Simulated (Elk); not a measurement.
YN: equation of state with LDA

Crystal: YN.

```
CELL_PARAMETERS angstrom
0.00000 2.64799 2.64799
2.64799 0.00000 2.64799
2.64799 2.64799 0.00000
ATOMIC_POSITIONS crystal
Y 0.00000 0.00000 0.00000
N 0.25000 0.25000 0.25000
```

The cell comes from a database or a generator and needn't be the stable form of this composition.

```
Program             : Elk 11.2.3 (patched build)
Task                : equation of state
Functional          : LDA
Potentials or basis : APW+lo converged
rgkmax              : 10
k mesh              : 9 × 9 × 9
Occupations         : fermi-dirac, width 0.05 eV
Spin                : no spin polarisation
Muffin-tin radii    : N 1.65, Y 2.39 bohr
gmaxvr              : 20
lmaxapw             : 10
lmaxo               : 8
nrmtscf             : 1.5
nxlo                : 2
lorbcnd             : yes
nempty              : 8
epspot              : 1e-06
epsengy             : 1e-05
maxscl              : 120
tforce              : yes
```

```yaml
Equilibrium_volume: "17.43 Å³/atom (rough: see the caveat)"
Bulk_modulus: 126 GPa (rough)
```

Energy against volume, from the lowest point:
| volume (Å³/atom) | energy (meV/atom) |
| --- | --- |
| 17.453 | 0.00 |
| 17.825 | 3.38 |
| 18.196 | 12.36 |
| 18.567 | 26.39 |
| 18.939 | 44.96 |
| 19.310 | 67.66 |
| 19.681 | 94.03 |

All runs of the series together: 27 min on 2 threads of Arm Neoverse V1 (shared host).

Caveat: the minimum lies near or beyond the end of the volumes run.
